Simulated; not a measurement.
Sc$_{2}$CCl$_{2}$: stationary points along a deformation path

Theory: DFT PBEsol, scalar-relativistic, plane waves, PAW. The runs took a 420 eV cutoff, a Γ-centred 12×12×4 mesh and Gaussian smearing (0.05 eV). No spin polarisation. Energies are free energies at this smearing, counted from the undisturbed cell; pressure is positive in compression.

The undisturbed cell (as given, not relaxed at this level; it stands at -2.6 GPa, and it needn't be the usual structure):

```
Sc C Cl
1.0
     3.44393    0.00000    0.00000
    -1.72196    2.98253    0.00000
     0.00000    0.00000   10.07122
Sc C Cl
2 1 2
Direct
  0.66667 0.33333 0.62214
  0.33333 0.66667 0.37786
  0.00000 0.00000 0.50000
  0.66667 0.33333 0.21250
  0.33333 0.66667 0.78750
```

The cell holds layers and no dispersion correction was added, so their binding is poorly described.

At fixed volume and fractional coordinates, lengths along (0.000, 0.000, 1.000) are scaled against those across it; ρ is that ratio over its starting value. V = 20.690 Å³/atom. Δσ is the stress along the axis less the mean stress across it (compression positive).

| ρ | ΔE (meV/atom) | Δσ (GPa) | space group |
| --- | --- | --- | --- |
| 0.850 | 121.7 | 15.39 | P-3m1 |
| 0.920 | 36.8 | 9.23 | P-3m1 |
| 0.960 | 10.3 | 5.12 | P-3m1 |
| 1.000 | 0.0 | 0.68 | P-3m1 |
| 1.050 | 9.3 | -5.23 | P-3m1 |
| 1.100 | 42.5 | -11.44 | P-3m1 |
| 1.200 | 175.6 | -24.19 | P-3m1 |

Question: How does the stress give the slope of the energy, and where is the energy stationary?

Answer: Along the path d ln(length) is 2/3 d ln ρ on the axis and −1/3 d ln ρ across it, so dE/d ln ρ = −(2/3) V Δσ: the energy falls with ρ where Δσ is positive. Δσ vanishes or changes sign between ρ = 1.000 and 1.050, a minimum (near 1.01 by linear interpolation). Pairs of stationary points between two samples would go unseen, and could change a minimum read from distant neighbours into a maximum.

Question: Integrate that slope from ρ = 1 to 0.850 by the trapezoid rule.

Answer: With V/N in Å³ and 1 eV/Å³ = 160.2 GPa the slopes at ρ = 1.000, 0.960, 0.920, 0.850 are -59, -441, -794, -1325 meV/atom per unit of ln ρ. The steps add 10.2 + 26.3 + 83.9 = 120.3 meV/atom, against 121.7 from the energies; the trapezoid rule misses the curvature of the slope within each step.

Forces appear on the atoms along this scan, and letting them relax would lower the energy and soften the response.

Timing: 7 of the runs behind this (PBEsol single point; inputs of 5 atoms) took 11 to 13 s of wall time each (median 12 s), on one thread (processor not recorded). Launch command: `dft run input.yaml --threads 1 --pin off --max-ram 1228MiB --backend cpu --events-out ev --progress --plain --runs-dir out`. The program was a development build.
